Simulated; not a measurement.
The system is CaF3.

```
Ca F
1.0
    -1.89941    1.89941    3.22268
     1.89941   -1.89941    3.22268
     1.89941    1.89941   -3.22268
Ca F
1 3
Direct
  0.00000 0.00000 0.00000
  0.50000 0.50000 0.00000
  0.25000 0.75000 0.50000
  0.75000 0.25000 0.50000
```

The cell comes from a database or a generator and needn't be the stable form of this composition.

| Item | Value |
| --- | --- |
| Program | unnamed code |
| Task | relaxation of cell and atoms |
| Functional | PBEsol |
| Dispersion | D3(BJ)-ATM |
| Potentials or basis | built-in PAW |
| Cutoff | 420 eV (not typed: the program's choice for these potentials) |
| k mesh | 10 × 10 × 10 |
| Occupations | fermi-dirac, width 0.05 eV |
| Spin | no spin polarisation |

At the start: volume 11.63 Å³/atom.

Problem. Where does the relaxation end?

Solution. It ends after 10 steps and the volume is 10.92 Å³/atom (-6.1 %); space group I4/mmm (No. 139, to 0.05 Å).

The path:
```
step  energy change (eV)  largest force (eV/Å)  volume (Å³)
   1              0.0000                0.0000        46.51
   2             -0.0601                0.0000        43.89
   3             -0.0611                0.0000        43.83
   4             -0.0616                0.0000        43.86
   5             -0.0614                0.0000        43.89
   6             -0.0522                0.0000        43.89
   7             -0.0539                0.0000        43.68
   8             -0.0528                0.0000        43.68
   9             -0.0528                0.0000        43.67
  10             -0.0528                0.0000        43.67
```

Final structure:
```
CELL_PARAMETERS angstrom
-1.89047 1.89047 3.05511
1.89047 -1.89047 3.05511
1.89047 1.89047 -3.05511
ATOMIC_POSITIONS crystal
Ca 0.00000 0.00000 0.00000
F 0.50000 0.50000 0.00000
F 0.25000 0.75000 0.50000
F 0.75000 0.25000 0.50000
```

Caveat: the plane-wave basis is chosen anew once the cell has moved, so the energies of steps on either side of that aren't comparable; the pressure holds a Pulay correction of +0.9 GPa for the finite cutoff; an odd number of electrons without spin polarisation forces a metal; a magnetic or distorted state may lie lower; pairwise dispersion overbinds metals, which lowers pressure and volume; the PAW data sets come from PBE, with cores solved anew for the run's functional, which leaves a small shift of forces and pressure.

Timing: the run behind this (4 atoms in its input) took 47 s of wall time on 2 threads of Arm Neoverse N1, with a peak memory of 0.37 GiB. Command: `dft run input.yaml --threads 2 --pin off --max-ram 5632MiB --backend cpu --events-out ev --progress --plain --runs-dir out`. The host was shared, so the time is rough. The program was a development build.
